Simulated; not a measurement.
**An input for KMnF3**

KMnF3 is taken as an experimental structure (space group Pm-3m), 5 atoms in the cell. Source: COD entry 2102560; it may be a high-temperature, high-pressure or metastable form.

Level of theory: DFT, PBE, PAW, plane waves, scalar-relativistic (development build ahead of 0.2.0).

```yaml
crystal:
  lattice:
    - [4.185, 0.0, 0.0]
    - [0.0, 4.185, 0.0]
    - [0.0, 0.0, 4.185]
  atoms:
    - { symbol: F, position: [0.5, 0.0, 0.0] }
    - { symbol: F, position: [0.0, 0.5, 0.0] }
    - { symbol: F, position: [0.0, 0.0, 0.5] }
    - { symbol: K, position: [0.5, 0.5, 0.5] }
    - { symbol: Mn, position: [0.0, 0.0, 0.0] }
hamiltonian:
  xc: pbe
  pseudopotentials: { kind: paw }
basis:
  ecutwfc: 420
kpoints:
  mp_grid: { grid: [6, 6, 6] }
scf:
  occupations: { method: fixed }
  lower_state_search: "off"
  max_iter: 80
output:
  forces: true
  stress: true
```

A semilocal functional without U tends to delocalise d and f electrons, and can give a metal where the real compound is an insulator. Spin is off, though the compound may be magnetic.

Command:
```sh
dft run input.yaml --threads 2 --pin off --max-ram 5120MiB --backend cpu --events-out ev --progress --plain --runs-dir out
```

Machine: 2 threads of Arm Neoverse V1, on a shared host.

Does the program run this input?

No, it refuses it: inconsistent input (scf.occupations.method, magnetization): a σ = 0 step fill (method: fixed, or a smearing width below the step floor) cannot realise an odd electron count (45) without a locked total moment — the per-k integer fill puts the same N_el/2 bands in each spin channel; set magnetization.spin_polarized: true with magnetization.spin_locking.lock_magnetization: hard and an odd magnetization.initial_magnetization (the unpaired electron then fills one channel), or use a smearing method with a finite width, such as fermi_dirac

What has to change?

The setting at fault is “fixed occupations”: with Fermi–Dirac smearing of 0.05 eV and the automatic number of bands the same cell converges in 7 iterations, with no gap on the k-mesh. Changes that cure it: Fermi–Dirac smearing of 0.1 eV (7 iterations, free energy shifted by -18.8 meV/atom, zero-width estimate shifted by -1.7 meV/atom, pressure -7.0 GPa against -7.4).
